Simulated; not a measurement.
F on an O site in ZrO2

Level of theory: PBE, collinear spin where a state has unpaired electrons to hold, scalar-relativistic; plane waves to 420 eV (PAW set soft_2), k-mesh 2×2×2 shifted by half a step.

The relaxed host crystal (Kohn–Sham gap 3.65 eV over the whole zone):

```xyz
12
Lattice="5.1896 0.0000 -0.0120 0.0000 5.2421 0.0000 -0.8921 0.0000 5.3037" Properties=species:S:1:pos:R:3 pbc="T T T"
Zr    3.0537    5.0125    4.1811
Zr    3.4998    2.8506    1.5292
Zr    0.7977    2.3915    3.7625
Zr    1.2437    0.2296    1.1107
O    -0.4211    0.9103    4.5074
O     0.0250    1.7108    1.8555
O     2.8273    1.3459    0.1232
O     1.9162    3.9670    2.5167
O     2.3813    1.2751    2.7751
O     1.4701    3.8962    5.1686
O     4.2724    3.5313    3.4362
O     4.7185    4.3318    0.7843
```

Supercell of 24 atoms, rows of the matrix [[-1,0,-1],[1,1,0],[1,-1,0]] times the cell vectors; F on an O site at (0.065, 0.174, 0.850) in fractions of the cell above. Atoms are relaxed at the host's cell; charged cells sit in a uniform background.

Distances from the F atom (Å), by shell of the perfect crystal:

```csv
shell,perfect crystal,charge +1,charge 0
2 Zr,2.07 (2.06 to 2.08),2.16 (2.15 to 2.17),2.17
1 Zr,2.17,2.29,2.29
2 O,2.58 (2.57 to 2.60),2.54 (2.51 to 2.58),2.55 (2.52 to 2.57)
```

| charge | moment of the cell (μB) | moment on F (μB) | gap of the cell on the mesh (eV) | carriers |
| --- | --- | --- | --- | --- |
| +1 | 0.00 | 0.00 | 3.88 | none in the bands |
| 0 | 0.00 | 0.00 | 0.00 | in a band of the host or near its edge |

On this mesh the host's own supercell has a gap of 3.85 eV.

At charge 0 a carrier lies in a band of the host or at its edge (levels aligned by the semicore states), so it isn't shown to be bound to the defect (semilocal functionals spread carriers too far and can miss a bound one), and no level is taken from that state.

Q: Which charge does the defect take as the Fermi level crosses the gap?

A: No transition between neighbouring charges can be given. Lowest charge for a Fermi level at the valence band top: +1, at mid gap: +1 (among the charges +1, 0). With the Fermi level at the valence band top the state +1 costs -2.65 eV, and -0.83 eV with the Fermi level at mid gap, which lies 1.82 eV above the valence band top; atoms are taken from and to the elements' standard states, where compounds of them would form first, so a negative cost isn't reached.

No formation energy is given for the neutral state, since the neutral cell holds a carrier in a band.

Relaxed cell at charge +1:

```
ZrO2 F_O charge 1
1.0
    -4.2974    0.0000   -5.2918
     5.1896    5.2421   -0.0120
     5.1896   -5.2421   -0.0120
Zr F O
8 1 15
Direct
  0.2081 0.4314 0.4846
  0.2100 0.9468 0.9896
  0.7134 0.4934 0.9536
  0.7083 0.9884 0.4452
  0.3007 0.0275 0.5587
  0.2891 0.5128 0.0523
  0.7892 0.0551 0.0094
  0.7772 0.5493 0.5139
  0.1523 0.6928 0.5157
  0.1493 0.1960 0.0178
  0.6414 0.0120 0.6914
  0.6569 0.5273 0.2004
  0.9780 0.3932 0.1371
  0.9804 0.8841 0.6261
  0.5187 0.3590 0.6080
  0.5243 0.8675 0.1117
  0.4774 0.1365 0.8913
  0.4737 0.6300 0.3946
  0.0251 0.1100 0.3653
  0.0212 0.6083 0.8620
  0.3519 0.4838 0.8034
  0.3484 0.9778 0.3081
  0.8521 0.8077 0.9793
  0.8532 0.3094 0.4806
```

Caveats: at charge 0: bands were filled unevenly over the k points at some point of the run, net starting moment lost, the odd electron ends without a moment, so a state with one unpaired electron may lie lower; semilocal functionals make gaps too small, which shifts levels too; small supercell, so energies and levels can be off by tenths of an eV; only one start was made, so other minima are possible.

Timing: 6 of the runs behind this took 3.2 s to 2.2 min of wall time each (median 29 s), on 8 threads of Arm Neoverse V1. For example: PBE single point (24 atoms), 3.2 s; PBE cell relaxation (12 atoms), 34 s; PBE relaxation (2 runs, 24 atoms), 24 to 56 s each; PBE phonon run, 2.2 min. Launch command: `dft run input.yaml --threads 8 --pin off --max-ram 16384MiB --backend cpu --events-out ev --progress --plain --runs-dir out`. This isn't a like-for-like benchmark. The machines were shared, so the times are rough. The program was a development build.
